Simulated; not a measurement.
RbCdF3: energy along a strain

RbCdF3, Pm-3m, a = 4.425 Å (as given, not relaxed at this level: -0.6 GPa). The structure is a Materials Project entry; whether it is the stable form wasn't checked. The program: PBEsol, PAW, 420 eV, Γ-centred 6×6×6 mesh on 5 atoms, Gaussian smearing 0.05 eV; no spin polarisation. Cell vectors (Å): 4.425 0.000 0.000; 0.000 4.425 0.000; 0.000 0.000 4.425. The cell is strained by x per cent times the pattern (1 0 0 0 0 0) in the order xx yy zz yz xz xy (engineering shears), with fractional coordinates held. y is the free energy over the start, V0 = 17.329 Å³/atom. Points with a strain past 8.5 % were computed too (3) and aren't used here.

```tsv
x (%)	y (meV/atom)
-7.50	?
-5.00	15.13
-2.50	2.57
0.00	0.00
2.50	4.93
5.00	15.55
7.50	30.24
```

**Question.** Fit y = c1 x + c2 x² + c3 x³ to the other rows, get the stiffness along the pattern, and predict the missing energy.

**Answer.** Least squares on the rows shown. y = 0.56436 x + 0.61427 x² − 0.020338 x³. The clamped-ion stiffness p·C·p = 2 × 6.143 eV × 160.2 / 17.329 Å³ = 114 GPa, which is C11 in these axes (second derivative at the start, which stands under stress). At x = -7.50 the fit asked for gives 38.90 meV/atom. The run gave 40.90 meV/atom, so the fit is 2.00 meV/atom too low, 4.9 % of the span of the series, against an rms of 0.09 meV/atom on the fitted rows. The row lies outside the fitted range. With a term in x⁴ added, a fit to the same known rows predicts 40.50 meV/atom, so most of the miss is curvature that the known rows already hold.

Symmetry holds off the tilts and polar distortions that many cubic perovskites undergo.

Run times: 10 of the runs behind this (PBEsol single point; inputs of 5 atoms) took 2.4 to 5.1 s of wall time each (median 4.7 s), on one thread (processor not recorded). The program was a development build.
